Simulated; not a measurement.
**H₅ClO₂: a ladder of calculations**

Cell of run 1: a structure deposited in the COD whose atoms were relaxed with PBE, the cell held.

```yaml
crystal:
  lattice:
    - [3.99100, 0.00000, 0.00000]
    - [0.00000, 12.05500, 0.00000]
    - [-1.22981, 0.00000, 6.58413]
  atoms:
    - { symbol: H, position: [0.35915, 0.15151, 0.90185] }
    - { symbol: H, position: [0.64085, 0.65151, 0.59815] }
    - { symbol: H, position: [0.64085, 0.84849, 0.09815] }
    - { symbol: H, position: [0.35915, 0.34849, 0.40185] }
    - { symbol: H, position: [0.20872, 0.10299, 0.40562] }
    - { symbol: H, position: [0.79128, 0.60299, 0.09438] }
    - { symbol: H, position: [0.79128, 0.89701, 0.59438] }
    - { symbol: H, position: [0.20872, 0.39701, 0.90562] }
    - { symbol: H, position: [0.68324, 0.19824, 0.06483] }
    - { symbol: H, position: [0.31676, 0.69824, 0.43517] }
    - { symbol: H, position: [0.31676, 0.80176, 0.93517] }
    - { symbol: H, position: [0.68324, 0.30176, 0.56483] }
    - { symbol: H, position: [0.41640, 0.10017, 0.15324] }
    - { symbol: H, position: [0.58360, 0.60017, 0.34676] }
    - { symbol: H, position: [0.58360, 0.89983, 0.84676] }
    - { symbol: H, position: [0.41640, 0.39983, 0.65324] }
    - { symbol: H, position: [0.21761, 0.98194, 0.30695] }
    - { symbol: H, position: [0.78239, 0.48194, 0.19305] }
    - { symbol: H, position: [0.78239, 0.01806, 0.69305] }
    - { symbol: H, position: [0.21761, 0.51806, 0.80695] }
    - { symbol: Cl, position: [0.00617, 0.32846, 0.15021] }
    - { symbol: Cl, position: [0.99383, 0.82846, 0.34979] }
    - { symbol: Cl, position: [0.99383, 0.67154, 0.84979] }
    - { symbol: Cl, position: [0.00617, 0.17154, 0.65021] }
    - { symbol: O, position: [0.31003, 0.05841, 0.30748] }
    - { symbol: O, position: [0.68997, 0.55841, 0.19252] }
    - { symbol: O, position: [0.68997, 0.94159, 0.69252] }
    - { symbol: O, position: [0.31003, 0.44159, 0.80748] }
    - { symbol: O, position: [0.53813, 0.13100, 0.02322] }
    - { symbol: O, position: [0.46187, 0.63100, 0.47678] }
    - { symbol: O, position: [0.46187, 0.86900, 0.97678] }
    - { symbol: O, position: [0.53813, 0.36900, 0.52322] }
```

Sites (sets of like atoms) are named by element and the number of their first atom in this list.

All runs are DFT with the program (plane waves and PAW, scalar-relativistic unless spin–orbit coupling is named, Γ-centred meshes, Fermi–Dirac smearing where given) in this cell.

Run 1: PBE, atoms relaxed; 420 eV, 6×2×4 k-points, smearing 0.02 eV.
Run 2: r2SCAN, at the relaxed atoms; 500 eV, 6×2×4 k-points, smearing 0.02 eV.
Run 3: PBE, at the relaxed atoms; 550 eV, 6×2×4 k-points, smearing 0.02 eV.

| run | H1 V_zz (η) | H13 V_zz (η) | Cl V_zz (η) | O25 V_zz (η) | O29 V_zz (η) |
| --- | --- | --- | --- | --- | --- |
| 1 | 2.71 (0.14) | 0.62 (0.38) | 2.96 (0.70) | -15.50 (0.49) | -12.86 (0.43) |
| 2 | ? | ? | ? | ? | ? |
| 3 | 2.67 (0.14) | 0.59 (0.41) | 2.97 (0.69) | -15.52 (0.49) | -12.87 (0.43) |

V_zz in 10²¹ V/m²; 5 of the 8 sets of like atoms are followed.

Question: Estimate the row of run 2.

Answer: H1: 2.61 (0.14); H13: 0.49 (0.49); Cl: 2.78 (0.70); O25: -15.81 (0.49); O29: -13.12 (0.43). It lies nearest to run 3, from whose tensors on these sites it differs by 0.30 at most (largest principal value of the difference, on O25). Taken one at a time, the functional (r2SCAN with its higher cutoff) moves the tensors on these sites by up to 0.32 (largest principal value of the change, on O25), the cutoff by 0.04 (H1).

The lattice is static: at room temperature water may turn and average the couplings of its hydrogen. In run 2 the atoms aren't at the calculated equilibrium (largest force 0.47 eV/Å).

Cost: 3 timed runs behind this (inputs of 32 atoms) took 98 s to 5.8 min of wall time each, on one thread of Arm Neoverse V1. Launch command: `dft run input.yaml --threads 1 --pin off --max-ram 3072MiB --backend cpu --events-out ev --progress --plain --runs-dir out`. The hosts were shared, and the program was a development build.
